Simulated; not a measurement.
VO2:

```
V O
1.0
     6.01500   -1.84650    0.00000
     6.01500    1.84650    0.00000
    -1.78036    0.00000    6.16820
V O
4 8
Cartesian
  -0.0673 0.0000 4.3177
  10.3170 0.0000 1.8505
  1.8563 0.0000 1.6963
  8.3934 0.0000 4.4719
  2.0356 0.0000 3.8675
  8.2141 0.0000 2.3007
  0.0729 0.0000 2.4981
  10.1767 0.0000 3.6701
  1.6321 0.0000 0.0555
  8.6176 0.0000 6.1127
  3.8243 0.0000 1.6716
  6.4254 0.0000 4.4966
```

| Item | Value |
| --- | --- |
| Program | unnamed code |
| Task | relaxation of cell and atoms |
| Functional | PBEsol |
| Dispersion | D3(BJ) |
| Potentials or basis | built-in PAW |
| Cutoff | 420 eV (not typed: the program's choice for these potentials) |
| k mesh | 8 × 8 × 5 |
| Occupations | fermi-dirac, width 0.05 eV |
| Spin | collinear spin, ferromagnetic start |
| Starting moments | [2.0, 2.0, 2.0, 2.0, 0.0, 0.0, 0.0, 0.0, 0.0, 0.0, 0.0, 0.0] μB |

At the start: volume 11.42 Å³/atom.

Problem. How do energy, volume and symmetry change on relaxing?

Solution. It ends after 11 steps and the volume is 10.90 Å³/atom (-4.5 %); space group C2/m (No. 12, to 0.05 Å); moment 4.00 μB per cell.

Step by step:
```csv
step,energy change (eV),largest force (eV/Å),volume (Å³)
1,0.0000,2.9761,137.02
2,-0.7227,1.7887,134.49
3,-0.8000,3.8822,130.16
4,-1.1803,0.4282,131.73
5,-1.2158,0.1753,131.22
6,-1.2225,0.0665,130.98
7,-1.2225,0.0259,131.04
8,-1.2227,0.0028,131.01
9,-1.2010,0.0034,131.01
10,-1.2021,0.0047,130.83
11,-1.2012,0.0047,130.83
```

Final structure:
```
V O
1.0
     5.89916   -1.84383   -0.04242
     5.89916    1.84383   -0.04242
    -1.78957    0.00000    6.02672
V O
4 8
Direct
  0.10024 0.10024 0.70425
  0.89976 0.89976 0.29575
  0.19948 0.19948 0.28534
  0.80052 0.80052 0.71466
  0.26599 0.26599 0.65490
  0.73401 0.73401 0.34510
  0.05887 0.05887 0.36427
  0.94113 0.94113 0.63573
  0.13935 0.13935 0.00540
  0.86065 0.86065 0.99460
  0.36756 0.36756 0.29990
  0.63244 0.63244 0.70010
```

Caveat: the plane-wave basis is chosen anew once the cell has moved, so the energies of steps on either side of that aren't comparable; the pressure holds a Pulay correction of +0.8 GPa for the finite cutoff; the PAW data sets come from PBE, with cores solved anew for the run's functional, which leaves a small shift of forces and pressure.

The PBEsol+D3(BJ) cell relaxation behind this (12 atoms in its input) took 14 min of wall time on 4 threads of Intel Xeon at 2.5 GHz (Skylake/Cascade Lake), with a peak memory of 1.5 GiB. The command was `dft run input.yaml --threads 4 --pin off --max-ram 11264MiB --backend cpu --events-out ev --progress --plain --runs-dir out`. The host was shared, and the program was a development build.
